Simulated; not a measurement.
Input, command and steps of a relaxation.

```yaml
crystal:
  lattice:
    - [2.3873122436, -1.378325119, -0.0020294784]
    - [2.3873122436, 1.378325119, -0.0020294784]
    - [-1.57825253, 0.0, 4.805472891]
  atoms:
    - { symbol: Ni, position: [0.0, 0.0, 0.0] }
    - { symbol: O, position: [0.7303581009, 0.7303581009, 0.192183027] }
    - { symbol: O, position: [0.2696418991, 0.2696418991, 0.807816973] }
basis:
  ecutwfc: 420
kpoints:
  mp_grid: { grid: [12, 12, 6] }
hamiltonian:
  xc: pbesol
scf:
  occupations: { method: gaussian, width: 0.02 }
output:
  forces: true
  stress: true
  eigenvalues: true
relax:
  adjacent_minimum: "off"
  f_tol: 0.01
  max_steps: 30
  cell: { stress_tol: 0.1, fix: [volume] }
```

```bash
dft run input.yaml --threads 1 --pin off --max-ram 2560MiB --backend cpu --events-out ev --progress --plain --runs-dir out
```

Level of theory: DFT PBEsol, scalar-relativistic, plane waves, PAW.

The volume is held at 0.97 times that of the relaxed cell.

Of 7 frames 6 are shown, positions in Å and forces in eV/Å; the SCF threshold varies from step to step. Steps run on the plane waves of an earlier cell, with a Pulay correction in the pressure. The basis is chosen afresh for the last frame, the zero of the energies, and at times for earlier ones too; energy and pressure step there, also at an unchanged geometry. Spin polarisation was left out; whether the Ni atoms would carry moments isn't shown by this run.

```xyz
3
Lattice="2.3873 -1.3783 -0.0020 2.3873 1.3783 -0.0020 -1.5783 0.0000 4.8055" Properties=species:S:1:pos:R:3:forces:R:3 pbc="T T T" step=1 free_energy_over_end_meV_per_atom=5.91 pressure_GPa=6.25
Ni    0.0000    0.0000    0.0000    0.0000    0.0000    0.0000
O     3.1839    0.0000    0.9206    0.0004    0.0000    0.4526
O     0.0125    0.0000    3.8808   -0.0004    0.0000   -0.4526
3
Lattice="2.3969 -1.3839 -0.0022 2.3969 1.3839 -0.0022 -1.5849 0.0000 4.7672" Properties=species:S:1:pos:R:3:forces:R:3 pbc="T T T" step=2 free_energy_over_end_meV_per_atom=2.09 pressure_GPa=3.76
Ni    0.0000    0.0000    0.0000    0.0000    0.0000    0.0000
O     3.1967    0.0000    0.9242    0.0003    0.0000    0.2644
O     0.0122    0.0000    3.8387   -0.0003    0.0000   -0.2644
3
Lattice="2.4090 -1.3908 -0.0025 2.4090 1.3908 -0.0025 -1.5935 0.0000 4.7197" Properties=species:S:1:pos:R:3:forces:R:3 pbc="T T T" step=3 free_energy_over_end_meV_per_atom=0.20 pressure_GPa=0.63
Ni    0.0000    0.0000    0.0000    0.0000    0.0000    0.0000
O     3.2129    0.0000    0.9292    0.0001    0.0000    0.0250
O     0.0115    0.0000    3.7855   -0.0001    0.0000   -0.0250
3
Lattice="2.4091 -1.3909 -0.0026 2.4091 1.3909 -0.0026 -1.5939 0.0000 4.7192" Properties=species:S:1:pos:R:3:forces:R:3 pbc="T T T" step=4 free_energy_over_end_meV_per_atom=0.19 pressure_GPa=0.46
Ni    0.0000    0.0000    0.0000    0.0000    0.0000    0.0000
O     3.2132    0.0000    0.9300    0.0002    0.0000    0.0038
O     0.0111    0.0000    3.7840   -0.0002    0.0000   -0.0038
3
Lattice="2.4091 -1.3909 -0.0026 2.4091 1.3909 -0.0026 -1.5939 0.0000 4.7192" Properties=species:S:1:pos:R:3:forces:R:3 pbc="T T T" step=5 free_energy_over_end_meV_per_atom=0.01 pressure_GPa=0.49
Ni    0.0000    0.0000    0.0000    0.0000    0.0000    0.0000
O     3.2132    0.0000    0.9300    0.0002    0.0000    0.0040
O     0.0111    0.0000    3.7840   -0.0002    0.0000   -0.0040
3
Lattice="2.4106 -1.3918 -0.0028 2.4106 1.3918 -0.0028 -1.5953 0.0000 4.7136" Properties=species:S:1:pos:R:3:forces:R:3 pbc="T T T" step=7 free_energy_over_end_meV_per_atom=0.00 pressure_GPa=0.30
Ni    0.0000    0.0000    0.0000    0.0000    0.0000    0.0000
O     3.2152    0.0000    0.9292    0.0000    0.0000    0.0002
O     0.0107    0.0000    3.7788    0.0000    0.0000   -0.0002
```

The run took 2.3 min on 1 thread of Intel(R) Xeon(R) Processor @ 2.50GHz (Skylake/Cascade Lake) (shared host), peak memory 0.45 GiB.

The cell holds layers, and where no dispersion correction was added their binding is poorly described.